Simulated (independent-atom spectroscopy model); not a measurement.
Simulated without chemical shifts from Dirac-Slater cross sections, dipole angular factors and TPP-2M paths; analyser transmission is flat. The TPP-2M gap parameter is set to 0, which shortens the paths if the solid is an insulator. Listed are full shells bound by more than 14 eV, with kinetic energy above 150 eV and area above 1 % of the strongest (a doublet is listed only if both partners pass the cuts on binding and kinetic energy, and then whole if its stronger partner passes 1 %); Auger lines and the 2s levels of N, O and F are left out, and shallow levels are bands in real solids. Conditions: photon energy 1486.7 eV, 54.7° between source and analyser; density 5.551 g/cm³.

Task: Which composition gives this spectrum?

```csv
binding energy (eV),relative intensity
32.1,10.9
33.3,7.6
73.5,7.2
94.6,2.9
95.6,16.4
117.8,65.1
122.2,51.0
136.0,2.9
153.2,4.7
385.0,60.5
405.7,40.7
528.2,69.2
537.5,47.5
609.5,25.3
685.4,100.0
720.5,7.8
766.4,34.5
812.7,15.9
846.2,6.4
940.0,9.8
```

In this model the signal per atom, relative to the largest, is 1.00 for the peak at 528.2, 0.941 for the peak at 117.8, 0.241 for the peak at 685.4.

A. TlSbF₆
B. Tl₂Sb₂F₅
C. TlSbF₄
D. Tl₂SbF₅

Result: A. Assignments: 32.1 Sb 4d5/2, 33.3 Sb 4d3/2, 73.5 Tl 5p3/2, 94.6 Tl 5p1/2, 95.6 Sb 4p, 117.8 Tl 4f7/2, 122.2 Tl 4f5/2, 136.0 Tl 5s, 153.2 Sb 4s, 385.0 Tl 4d5/2, 405.7 Tl 4d3/2, 528.2 Sb 3d5/2, 537.5 Sb 3d3/2, 609.5 Tl 4p3/2, 685.4 F 1s, 720.5 Tl 4p1/2, 766.4 Sb 3p3/2, 812.7 Sb 3p1/2, 846.2 Tl 4s, 940.0 Sb 3s. Intensity over signal per atom gives Sb 69.2/1.00 ≈ 69, Tl 65.1/0.941 ≈ 69, F 100.0/0.241 ≈ 420, in the ratio 1 : 1 : 6.
